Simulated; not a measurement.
Density of states of BaCu₂Se₂ (I4/mmm, a = 4.069 Å, b = 4.069 Å, c = 13.189 Å, α = 90.00°, β = 90.00°, γ = 90.00°), in states per eV and primitive cell, averaged over bins of 0.4 eV. Theory: DFT PBE, scalar-relativistic, plane waves, PAW.

Settings: cutoff 420 eV, Γ-centred mesh 12×12×12 on the computed 5-atom cell, Gaussian smearing of 0.02 eV; no spin polarisation.

The cell is relaxed at this level. The states (both spins) are summed by tetrahedra on a 18×18×18 mesh at the self-consistent density. Energies are bin centres; the table starts no lower than −8 eV and ends at 6 eV, or lower where the solved bands end.

The gap is 0.47 eV at this level, with the zero inside it.

```tsv
E − E_F (eV)	total	Cu 3d	Se 4p	Cu 4s	Ba 6s
-5.85	1.37	0.12	0.83	0.31	0.04
-5.45	4.90	0.44	2.96	1.09	0.12
-5.05	2.25	0.21	1.41	0.43	0.07
-4.65	1.88	0.41	1.22	0.09	0.09
-4.25	5.46	1.34	3.71	0.11	0.08
-3.85	10.48	4.07	5.98	0.05	0.04
-3.45	3.41	1.31	1.96	0.02	0.00
-3.05	1.35	1.17	0.16	0.00	0.00
-2.65	9.43	8.92	0.24	0.01	0.05
-2.25	16.44	15.69	0.44	0.07	0.01
-1.85	4.88	4.29	0.46	0.02	0.00
-1.45	7.42	5.44	1.50	0.12	0.06
-1.05	6.21	3.62	2.10	0.06	0.06
-0.65	3.58	1.64	1.69	0.03	0.02
-0.25	0.94	0.38	0.52	0.00	0.00
0.15	0.01	0.00	0.00	0.00	0.00
0.55	0.27	0.01	0.01	0.02	0.00
0.95	1.00	0.04	0.06	0.10	0.06
1.35	1.65	0.06	0.14	0.23	0.08
1.75	2.27	0.06	0.22	0.43	0.14
2.15	2.83	0.06	0.28	0.56	0.13
2.55	3.66	0.07	0.30	0.79	0.26
2.95	4.35	0.07	0.30	0.92	0.41
3.35	3.28	0.04	0.18	0.38	0.20
3.75	3.96	0.04	0.23	0.46	0.24
4.15	4.04	0.04	0.22	0.25	0.25
4.55	4.53	0.04	0.29	0.29	0.27
4.95	3.87	0.02	0.30	0.35	0.20
5.35	3.43	0.02	0.25	0.35	0.15
```

The columns after the total are the main Löwdin projections on the occupied valence shells of the potentials; 3 others are left out. The rest of the total lies in those, in shells that are empty in the free atom, which aren't projected, and between the atoms.

Spin-orbit coupling is left out, which matters for the bands of heavy elements.

A ferromagnetic start lost its moments in a first run, so spin was left out; other magnetic orders weren't tried.

Cost: 1 run of about 3.3 core-minutes, on Arm Neoverse V2 (shared hosts).